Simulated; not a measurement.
# Relaxation of Y

The start is Y, a database entry, slightly rescaled. Where does it settle when we relax cell and atoms, and what is it like there?

Computed, not measured: unnamed code, DFT, r2SCAN, no spin polarisation, plane waves, PAW.

**Measured values to compare with.**

The stable form of yttrium under ordinary conditions is the hcp α phase. Its hexagonal cell is given in a reference work as a = 3.65 Å and c = 5.73 Å [3]. A measurement on yttrium foil by EXAFS at the Y K-edge gives a first-shell Y–Y distance of 3.61 ± 0.01 Å, fitted as one shell of 12 neighbours [7]. In the hcp cell these are six neighbours at the distance a and six slightly closer ones, so the fitted distance is an average over the two sets and agrees with the cell.

The energy needed to separate the crystal into atoms comes from reference works. One gives 100.49 kcal/mol at 0 K and 100.7 kcal/mol at 298.15 K [2]; the difference of about 0.2 kcal/mol reflects the larger heat content of the gas. The formation enthalpy of the atomic gas is also given as 421.3 kJ/mol [1], which matches the room-temperature value. Cohesive energies are listed as 4.37 eV/atom at 0 K, relative to neutral ground-state atoms [5], and as 100.8 kcal/mol [6]; these are the same value in different units. A static calculation leaves out the zero-point motion of the crystal, and its cohesive energy should therefore be compared with the 0 K value raised by roughly 0.02 eV/atom.

The standard entropy at 298 K is 44.4 J/(mol K) [4]. The transition from the α phase to the bcc β phase, which takes place on heating shortly below the melting point, has a compiled enthalpy of 4.99 kJ/mol [4], also given as 5.0 kJ/mol [11].

The compiled densities are 4.47 g/cm³ [10], 4.457 g/cm³ [8] and 4.478 g/cm³ [9]. The first is the usual value and agrees with the cell above; the other two are slightly off, one low and one high.

Sources

[1] a printed reference work, on standard thermodynamic data of minerals and elements
[2] a printed reference work, on thermochemical properties of yttrium and zinc compounds
[3] a printed reference work, on periodic table of element crystal structure data
[4] a printed reference work, on thermodynamic properties of rare-earth metals
[5] a printed reference work, on covalent crystals and cohesive energies of elements
[6] a printed reference work, on crystal bonding, cohesive energies and elasticity of elements
[7] "Local Environment of Sc and Y Dopant Ions in Aluminum Nitride Thin Films" (2024, doi:10.1021/acsaelm.3c01390)
[8] a printed reference work, on nodularising agents and rare earths for cast iron
[9] a printed reference work, on physical and magnetic constants of rare-earth metals
[10] a printed reference work, on physical constants of elements and simple compounds
[11] a printed reference work, on enthalpies of polymorphic transitions in elements and compounds

Compared below:

From a printed reference work, data compilation, for a bulk crystal of Y: lattice constant c 5.73 Å.

How close the calculation comes is told below.

## Step 1: The structure

The structure is hexagonal, space group P6_3/mmc (No. 194). The conventional cell has a = 3.623 Å, b = 3.623 Å, c = 5.693 Å, α = 90.00°, β = 90.00°, γ = 120.00°. Around Y (site symmetry -6m2) lie 12 Y at 3.53 to 3.62 Å.

Symmetry-reduced, conventional setting; the input below types the cell that was run:

```cif
data_structure
_symmetry_space_group_name_H-M 'P6_3/mmc'
_symmetry_Int_Tables_number 194
_cell_length_a 3.6234
_cell_length_b 3.6234
_cell_length_c 5.6928
_cell_angle_alpha 90.000
_cell_angle_beta 90.000
_cell_angle_gamma 120.000
_cell_volume 64.73
loop_
_atom_site_label
_atom_site_type_symbol
_atom_site_symmetry_multiplicity
_atom_site_Wyckoff_symbol
_atom_site_fract_x
_atom_site_fract_y
_atom_site_fract_z
_atom_site_occupancy
Y1 Y 2 c 0.33333 0.66667 0.25000 1
```

It starts from an earlier solution of the starting cell (checkpoint.read).

## Step 2: Relaxing

Input file input.yaml:

```yaml
crystal:
  lattice:
    - [3.62337026, 0.0, 0.0]
    - [-1.81168513, 3.13792964, 0.0]
    - [0.0, 0.0, 5.69284576]
  atoms:
    - { symbol: "Y", position: [0.33333, 0.66667, 0.25] }
    - { symbol: "Y", position: [0.66666, 0.33333, 0.75] }
  symmetry: { tolerance: 0.0003 }
kpoints:
  mp_grid: { grid: [11, 11, 6], shift: [0, 0, 0] }
magnetization:
  spin_polarized: false
scf:
  occupations: { method: fermi_dirac }
  lower_state_search: "off"
hamiltonian:
  pseudopotentials: { kind: paw }
  xc: r2scan
basis:
  ecutwfc: 500
  fft_grid_basis: typed
relax:
  max_steps: 40
  cell: { p_target: 0.0 }
  f_tol: 0.03
output:
  forces: true
  stress: true
  eigenvalues: true
  bader: true
  populations: true
  elf: true
  write_potential: true
  volumetric_format: npy
  dos:
    e_range: [-12, 8]
    de: 0.05
    projected: { site_lists: { "Y": ["Y"] } }
checkpoint:
  read: saved_state
```

Launch:

```console
$ dft run input.yaml --threads 2 --pin off --max-ram 2560MiB --backend cpu --events-out ev --progress --plain --runs-dir out
```

What it wrote, shortened:

```text
Warning: the atoms were moved onto the symmetric positions of the space group found under crystal.symmetry.tolerance 3.0e-4 (fractional; no operation is sought that the atoms, as they stand in a round, miss by more than twice it, and no atom is moved by as much as it), and the run uses [...]
Warning: RAYON_NUM_THREADS=2 ignored (pool sized by the plan → 2); use --threads N
[...]
Pseudopotentials: kind: paw
Pseudopotential: Y, paw, valence charge 11, recommended cutoff 500 eV (meta_gga), Y.paw
Functional definition: r2SCAN
[...]
Crystal: 2 atoms, lattice volume = 64.727 Å³
Basis set: ecut = 500 eV, 1677 PW (Γ), exchange–correlation on 108×108×180 points (64 copies of the dense FFT grid, shifted against one another)
Bands: 15, of which v1, the nominal top of the filled ones, is band 11 counted from 1 (10 counted from 0)
Symmetry: 24 space group operations
Space group: P63/mmc (ITA 194), of the structure as read, at distance tolerance 1.2e-3 Å
k-points: 64 of 726
[...]
SCF iter   1: F=-7719.461496 eV  HF=-7719.459938 eV  |F-HF|=1.56e-3  |Δ(HF+E_count)|=         —  Δρ=1.01e-3  dr2=4.04e-4  dr2_τ=6.02e-4  ethr=2.15e-6  ⟨swp⟩=3.0  Hψ=7245  notcnv=0
[...]
relax step   1: F+E_penalty+E_count = -7719.46169153 eV  Δ(F+E_penalty+E_count) = +0.000e0 eV  max|allowed force component| = 7.748e-17 eV/Å  Δτ_max = 0.0000 Å  P = +1.545 GPa  Ω = 64.727 Å³  (5 SCF iters, dr2 threshold 1.00e-7 eV, accepted)
[...]
relax step   2: F+E_penalty+E_count = -7719.47360243 eV  Δ(F+E_penalty+E_count) = -1.191e-2 eV  max|allowed force component| = 3.007e-17 eV/Å  Δτ_max = 0.0000 Å  P = -0.107 GPa  Ω = 67.289 Å³  energy of the carried Pulay correction = -3.482e-4 eV  (5 SCF iters, dr2 threshold 2.00e-7 eV, accepted)
[...]
```

## Step 3: The log goes on

Output, continued:

```text
Basis set: ecut = 500 eV, 1701 PW (Γ), exchange–correlation on 108×108×180 points (64 copies of the dense FFT grid, shifted against one another)
iter 1 solved again at ethr=1.52e-8 eV; its pass at ethr=3.10e-3 eV (dr2=3.34e-6 eV) is discarded
SCF iter   1: F=-7719.473689 eV  HF=-7719.473481 eV  |F-HF|=2.08e-4  |Δ(HF+E_count)|=         —  Δρ=7.88e-5  dr2=2.58e-6  dr2_τ=8.86e-5  ethr=1.52e-8  ⟨swp⟩=3.0  Hψ=7341  notcnv=0
preconditioner: auto → Kerker (q_TF=auto, 2.265 Å⁻¹)  [metal: Δε(μ)=0.026 eV  Ē_g=2.727 eV  σ=0.100 eV  W_gap=0.06  n_scr=22 (ndim 8)  ℏωp=11.1 eV  f_vac=0.000  D(μ)=3.58/eV (n_scr^D=34)]
SCF iter   2: F=-7719.473701 eV  HF=-7719.473700 eV  |F-HF|=3.80e-7  |Δ(HF+E_count)|=   2.19e-4  Δρ=2.93e-5  dr2=4.63e-7  dr2_τ=1.85e-7  ethr=1.17e-8  ⟨swp⟩=2.1  Hψ=1742  notcnv=0
SCF iter   3: F=-7719.473701 eV  HF=-7719.473700 eV  |F-HF|=1.64e-7  |Δ(HF+E_count)|=   2.66e-7  Δρ=1.96e-5  dr2=2.27e-7  dr2_τ=7.18e-9  ethr=2.10e-9  ⟨swp⟩=1.0  Hψ=972  notcnv=0
SCF iter   4: F=-7719.473701 eV  HF=-7719.473701 eV  |F-HF|=1.38e-9  |Δ(HF+E_count)|=   2.05e-7  Δρ=2.95e-6  dr2=8.49e-9  dr2_τ=4.93e-10  ethr=2.96e-10  ⟨swp⟩=5.9  Hψ=5885  notcnv=0
SCF 3 converged in 4 iterations: F = -7719.473701 eV  dr2 = 8.49e-9
relax step   3: F+E_penalty+E_count = -7719.47370067 eV  Δ(F+E_penalty+E_count) = -9.823e-5 eV  max|allowed force component| = 5.782e-18 eV/Å  Δτ_max = 0.0000 Å  P = -0.009 GPa  Ω = 67.121 Å³  energy of the carried Pulay correction = -3.265e-4 eV  (4 SCF iters, dr2 threshold 6.51e-8 eV, accepted)
Initial wavefunctions: pseudopotential atomic-orbital guess (no wavefunctions were taken with the density)
iter 1 solved again at ethr=3.85e-8 eV; its pass at ethr=3.10e-3 eV (dr2=8.47e-6 eV) is discarded
SCF iter   1: F=-7719.474044 eV  HF=-7719.474043 eV  |F-HF|=9.59e-7  |Δ(HF+E_count)|=         —  Δρ=5.41e-5  dr2=2.07e-7  dr2_τ=1.71e-6  ethr=3.85e-8  ⟨swp⟩=3.1  Hψ=7804  notcnv=0
preconditioner: auto → Kerker (q_TF=auto, 2.265 Å⁻¹)  [metal: Δε(μ)=0.026 eV  Ē_g=2.727 eV  σ=0.100 eV  W_gap=0.07  n_scr=22 (ndim 8)  ℏωp=11.1 eV  f_vac=0.000  D(μ)=3.58/eV (n_scr^D=34)]
SCF iter   2: F=-7719.474045 eV  HF=-7719.474044 eV  |F-HF|=1.63e-7  |Δ(HF+E_count)|=   9.48e-7  Δρ=2.88e-5  dr2=6.27e-8  dr2_τ=8.74e-8  ethr=9.40e-10  ⟨swp⟩=2.1  Hψ=1588  notcnv=0
SCF iter   3: F=-7719.474045 eV  HF=-7719.474045 eV  |F-HF|=2.34e-9  |Δ(HF+E_count)|=   1.65e-7  Δρ=1.31e-6  dr2=6.34e-10  dr2_τ=4.10e-10  ethr=2.85e-10  ⟨swp⟩=2.5  Hψ=1686  notcnv=0
SCF iter   4: F=-7719.474045 eV  HF=-7719.474045 eV  |F-HF|=6.00e-11  |Δ(HF+E_count)|=   2.58e-9  Δρ=4.49e-7  dr2=1.48e-10  dr2_τ=8.49e-12  ethr=2.88e-12  ⟨swp⟩=2.0  Hψ=1695  notcnv=0
SCF iter   5: F=-7719.474045 eV  HF=-7719.474045 eV  |F-HF|=9.09e-12  |Δ(HF+E_count)|=  6.55e-11  Δρ=9.82e-8  dr2=5.94e-12  dr2_τ=9.59e-13  ethr=1.00e-12  ⟨swp⟩=3.6  Hψ=4440  notcnv=0
SCF 4 converged in 5 iterations: F = -7719.474045 eV  dr2 = 5.94e-12
relax step   4: F+E_penalty+E_count = -7719.47404455 eV  Δ(F+E_penalty+E_count) = -3.439e-4 eV  max|allowed force component| = 5.782e-18 eV/Å  Δτ_max = 0.0000 Å  P = -0.007 GPa  Ω = 67.121 Å³  stress off target by 3.15e-2 GPa  SCF on the basis re-selected at this cell (its energy is not comparable with the rows above)  (5 SCF iters)
basis re-selected at this cell: Δ(F+E_penalty+E_count) = -3.439e-4 eV, ΔP = +0.002 GPa vs the last step (what re-selecting the basis moved, of the pressure what is left beyond the Pulay correction that the steps carried, after the strain that the cell walked since its last selection, with what the two solves' SCF thresholds leave and, on support functions, any second-order correction that the steps lacked; it is no measure of the basis error at this ecutwfc). This SCF's stress stands 3.15e-2 GPa from its target on what of the cell is left free (relax.cell.stress_tol is 5.00e-2 GPa) and its largest allowed force component is 5.78e-18 eV/Å (relax.f_tol is 3.00e-2 eV/Å): within both
SCF converged after 5 iterations
Free energy (F): -7719.474045 eV
Harris-Foulkes:  -7719.474045 eV  (|F-HF|=9.09e-12)
Internal energy: -7719.358462 eV  (E = F + TS)
E sigma→0 (E₀):  -7719.416253 eV
Entropy (-TS):   -0.115582 eV (-57.791 meV/atom)
Fermi energy:    9.121656 eV
--- Per-component energies (eV) ---
  E_band       = -266.033354
  E_kinetic    = 607.207469
  E_local      = -1241.321089  (includes V_loc(G=0)·N_el)
  E_nonlocal   = 99.635832
  E_hartree    = 392.595412
  E_xc         = -334.337891
  E_vxc        = -441.761397  (∫ρ·V_xc dr)
  E_paw        = -5683.263811  (= ΣΔE_a)
  E_vpaw       = -99.166201  (= ΣTr[D̂ρ^β])
  E_aug_tail   = 0.000006  (compensation charges beyond the density's cutoff)
  E_vtau       = 24.181238  (kinetic-family band-sum trace: ∫τ·v_τ [+ j·A + Jᵃ·Aᵃ] dr)
  E_ewald      = -1559.566483
  E_core_change = -0.307907  (= ΣΔE_core)
  E_smearing   = -0.115582  (= −TS)
  E_closure    = -0.000000  (closes the sum)
  Σ components = -7719.474045   (vs F -7719.474045, Δ=0.00e0)
--- Forces (eV/Å), atoms counted from 1 ---
  atom   1  Y      0.00000000    -0.00000000    -0.00000000
  atom   2  Y      0.00000000     0.00000000     0.00000000
  max |Σ_I F_I| component: 9.25e-18 eV/Å
--- Stress (GPa, compression-positive) ---
        0.005980       0.000000       0.000000
        0.000000       0.005980      -0.000000
        0.000000      -0.000000      -0.031542
  P = ⅓ Tr σ = -0.0065 GPa (-0.065 kbar)
--- Band table (eV; the first three rows and the last of 64) ---
  k-point 0: bands = ["-35.1174", "-35.0426", "-14.7429", "-14.2644", "-14.2644", "-14.1751", "-14.1751", "-14.1498", "4.2325", "7.2760", "9.8947", "11.0708", "11.0708", "11.4777", "11.7357"]
  k-point 1: bands = ["-35.1125", "-35.0476", "-14.7052", "-14.2584", "-14.2584", "-14.1918", "-14.1811", "-14.1811", "4.4199", "7.1074", "9.7980", "10.9738", "10.9738", "11.2812", "11.5697"]
  k-point 2: bands = ["-35.0988", "-35.0614", "-14.6009", "-14.3047", "-14.2422", "-14.2422", "-14.1975", "-14.1975", "4.9509", "6.5441", "9.8295", "10.7830", "10.8967", "10.8967", "11.2463"]
  k-point 63: bands = ["-35.0428", "-35.0428", "-14.6202", "-14.6202", "-14.4502", "-14.4502", "-14.2440", "-14.2440", "8.4183", "8.4183", "9.1400", "9.1400", "9.4703", "9.4703", "12.1216"]
--- Relaxed structure (3 steps of the walk, 3 accepted, 1 SCFs on fresh bases) ---
  F+E_penalty+E_count = -7719.47404455 eV   max|allowed force component| = 5.782e-18 eV/Å   (the final SCF, on the basis selected at the relaxed cell)
  cell:  # Å, volume = 67.1207 Å³
    - [3.680091143204202, 3.4760659893922148e-34, 1.1586886631307383e-34]
    - [-1.840045571602101, 3.187052418256955, 1.21443261284624e-18]
    - [0.0, 2.2032286203280164e-18, 5.722797484314374]
  atoms:
    - { symbol: Y, position: [0.3333333333333333, 0.6666666666666666, 0.24999999999999997] }
    - { symbol: Y, position: [0.6666666666666667, 0.3333333333333333, 0.75] }
--- Löwdin populations: 2 sites ---
  site symbol       q [e]
     0      Y     10.9158
     1      Y     10.9158
  spilling = 0.007653 (of n_electrons = 22.000000)
--- Bader charges: 2 sites ---
  site symbol  charge [e]  shift [e] shared [e]
     0      Y      0.2749     0.0000     0.0000
     1      Y      0.2749     0.0000     0.0000
  maxima off the nuclei: 2, with 0.5498 electrons
  on the straight line to a nucleus their density falls by 4.3e-3 of itself; PAW files or a low cutoff
  can make one that falls by little (a run on other files and one at a higher cutoff tell): if they did, read the shared
  charge, to which what the maxima have on the atom's side is counted
  estimated error of the sums over rays = 6.0e-4 e
```

It took 48 s on 2 threads of Arm Neoverse N1, shared host; peak memory 0.53 GiB.

Step by step:

| step | energy from step 1 (eV/cell) | largest force component (eV/Å) | pressure (GPa) | volume (Å³) |
| --- | --- | --- | --- | --- |
| 1 | 0.0000 | 0.0000 | 1.55 | 64.73 |
| 2 | -0.0119 | 0.0000 | -0.11 | 67.29 |
| 3 | -0.0120 | 0.0000 | -0.01 | 67.12 |
| 4 | -0.0124 | 0.0000 | -0.01 | 67.12 |

Step 1 is the start. Step 4 repeats the geometry before on a plane-wave basis chosen anew for that cell, so the energy can jump there without any move; the table keeps such jumps.

| input's cell | before | after | change |
| --- | --- | --- | --- |
| a (Å) | 3.623 | 3.680 | +1.6 % |
| b (Å) | 3.623 | 3.680 | +1.6 % |
| c (Å) | 5.693 | 5.723 | +0.5 % |
| volume (Å³/atom) | 32.36 | 33.56 | +3.7 % |

## Step 4: Density of states

States per cell by energy window, from dos.tsv and pdos.tsv (tetrahedra; eV from the Fermi level):

| from | to | total | Y s | Y d |
| --- | --- | --- | --- | --- |
| -5.0 | -4.0 | 0.13 | 0.13 | 0.00 |
| -4.0 | -3.0 | 0.39 | 0.34 | 0.03 |
| -3.0 | -2.0 | 0.78 | 0.52 | 0.22 |
| -2.0 | -1.0 | 1.81 | 0.51 | 1.24 |
| -1.0 | 0.0 | 2.75 | 0.16 | 2.44 |
| 0.0 | 1.0 | 2.32 | 0.10 | 2.01 |

The bands computed are complete only to about 1.9 eV above the Fermi level.

## Step 5: How the electrons are shared

Gathered by element (positive charge: electrons given up): Löwdin charges also hold the electrons that the projection spills.

| element | atoms | Bader charge (e) | Bader volume (Å³) | Löwdin charge (e) |
| --- | --- | --- | --- | --- |
| Y | 2 | +0.27 | 30.9 | +0.09 |

Löwdin charges rest on a small set of atomic orbitals that misses 0.8 % of the electrons, so they need not add up to the cell's charge and can differ from Bader's even in sign.

The density has 2 maxima away from the nuclei, holding 0.55 electrons in all.

## Step 6: Maps of the fields

Maps in the plane spanned by a and b at height 0.250 along c (axes of the input's cell), one cell: a runs left to right (11 points from zero), b bottom to top (11 points), 120° apart. Near the nuclei they are pseudo-fields.

Valence density. Ten steps from '0' (0.08 e/Å³) to '9' (3.68 e/Å³), finer at the low end (step k begins (100^(k/10) - 1)/99 of the way up):
```
00257875200
02689986200
15899985100
37999973101
48999842112
47887421112
35653211112
12211111111
00000111100
00001222100
00013443100
```

ELF. Ten even steps from '0' (0.08) to '9' (0.86):
```
20048985002
00699996002
04985895011
18955981020
39989930440
38998304740
15651048840
00000478740
00012444421
22210000012
32001331002
```

Atoms within 0.2 Å of the plane, in fractions of a and b: Y at (0.33, 0.67).

At the density minimum on some short contacts:

| contact | length (Å) | minimum at (fraction) | density (e/Å³) | ELF |
| --- | --- | --- | --- | --- |
| Y1–Y2 | 3.564 | 0.50 | 0.095 | 0.19 |

```
fraction   Y1–Y2
     0.2    1.88
     0.3    0.38
     0.4   0.117
     0.5  0.0949
     0.6   0.117
     0.7    0.38
     0.8    1.88
```

(Smooth valence density in e/Å³ at fractions of each contact.)

## Step 7: Outcome

| quantity | value |
| --- | --- |
| moves | 2 |
| energy gained | 6.0 meV/atom |
| largest move | 0.00 Å |
| space group (0.01 Å), before / after | P6_3/mmc / P6_3/mmc |
| cell | a = 3.680 Å, b = 3.680 Å, c = 5.723 Å, α = 90.00°, β = 90.00°, γ = 120.00° |
| volume | 33.56 Å³/atom (+3.7 %) |
| pressure at the end | -0.01 GPa |
| character | metal |
| density of states, mean within 0.25 eV of the Fermi level | 4.1 per eV per cell |
| density maxima off the nuclei | 2 |

**Reading.** The volume grew by 3.7 %, and the atoms end where they began within the cell; the energy fell by 6.0 meV per atom. The run held to 24 symmetry operations, so a lower structure without them is not ruled out. It is a metal; within 0.25 eV of the Fermi level the density of states averages 4.1 per eV per cell, mostly Y d (86 %).

Measured lattice constant c of Y: 5.73 Å (a printed reference work, data compilation). This calculation gives 5.723 Å (-0.1 %). The calculation has no thermal expansion or zero-point motion, which count for tenths of a per cent.

Limits of this run: many states at the Fermi level without spin polarisation, so a magnetic state may lie lower.
